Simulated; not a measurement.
## SrP2H4O6: ¹⁷O NMR of the central transition

Cell: a COD entry, ions relaxed with PBE at fixed cell.

```cif
data_SrP2H4O6
_symmetry_space_group_name_H-M 'P-1'
_symmetry_Int_Tables_number 2
_cell_length_a 5.7981
_cell_length_b 7.2050
_cell_length_c 8.0750
_cell_angle_alpha 97.782
_cell_angle_beta 104.607
_cell_angle_gamma 106.608
loop_
_atom_site_label
_atom_site_type_symbol
_atom_site_symmetry_multiplicity
_atom_site_Wyckoff_symbol
_atom_site_fract_x
_atom_site_fract_y
_atom_site_fract_z
Sr Sr 2 i 0.6649 0.7861 0.9603
H3 H 2 i 0.4204 0.7819 0.4102
H5 H 2 i 0.7692 0.5320 0.4428
H7 H 2 i 0.1589 0.8907 0.5672
H9 H 2 i 0.9424 0.5580 0.2160
P11 P 2 i 0.0474 0.7677 0.6670
P13 P 2 i 0.3275 0.7434 0.2256
O15 O 2 i 0.7729 0.6366 0.5403
O17 O 2 i 0.2071 0.6332 0.7158
O19 O 2 i 0.0109 0.8914 0.8188
O21 O 2 i 0.4241 0.9311 0.1625
O23 O 2 i 0.4010 0.5739 0.1463
O25 O 2 i 0.0265 0.6867 0.1849
```

One atom of each set is listed.

Method: Kohn–Sham DFT, PBE, plane waves and PAW, scalar-relativistic, 420 eV cutoff, Γ-centred 4×3×3 k-points, Fermi–Dirac smearing 0.02 eV.

¹⁷O has I = 5/2 and Q = -25.58 mb (Pyykkö 2018); at 7.05 T its Larmor frequency is ν₀ = 40.7 MHz. Only the quadrupole interaction is simulated: positions count from each site's isotropic chemical shift, and J coupling is left out, as are shift anisotropy and dipolar coupling, which fast spinning averages.

**Question.** Give C_Q, η, the quadrupolar product P_Q = |C_Q|(1 + η²/3)^½, the second-order isotropic shift and the breadth of the pattern (fast magic-angle spinning) for each O site.

**Answer.** 

```tsv
site	first shell	C_Q (MHz)	η	P_Q (MHz)	δ_QIS (ppm)	breadth (kHz)
O15	1 H at 1.00 Å, 1 P at 1.59 Å, angle 115°	-7.11	0.75	7.75	-217	20.2
O17	1 P at 1.54 Å; also 2 H at 1.65–1.69 Å, 1 Sr at 2.69 Å	-4.68	0.11	4.69	-79.8	7.20
O19	1 P at 1.51 Å; also 2 Sr at 2.53–2.61 Å	-4.99	0.20	5.03	-91.6	8.42
O21	1 P at 1.52 Å; also 2 Sr at 2.51–2.69 Å	-4.85	0.05	4.85	-85.2	7.55
O23	1 P at 1.52 Å; also 2 Sr at 2.51–2.72 Å	-4.62	0.17	4.64	-78.0	7.13
O25	1 H at 1.01 Å, 1 P at 1.61 Å, angle 114°; also 1 Sr at 2.74 Å	-6.86	0.93	7.79	-220	19.8
```

δ_QIS = −(ν_Q²/30ν₀²)[I(I+1) − 3/4](1 + η²/3) × 10⁶ ppm with ν_Q = 3|C_Q|/[2I(2I−1)]; it falls as 1/B₀² in ppm, and the breadth as 1/B₀ in kHz.

The broadest static pattern spans 67 kHz. The table holds for spinning faster than that; slower spinning leaves sidebands.

At O17, O19, O21 and O23 V_zz points along its bond to P (within 4°) in each case.

The entry's hydrogen positions were far off; the other atoms hardly move on relaxation.

Cost: the run behind this (26 atoms in its input) took 4.2 min (wall time) on one thread of Intel Xeon at 2.6 GHz (Ice Lake). The command was `dft run input.yaml --threads 1 --pin off --max-ram 3072MiB --backend cpu --events-out ev --progress --plain --runs-dir out`. The host was shared, so the time is rough. The program was a development build.
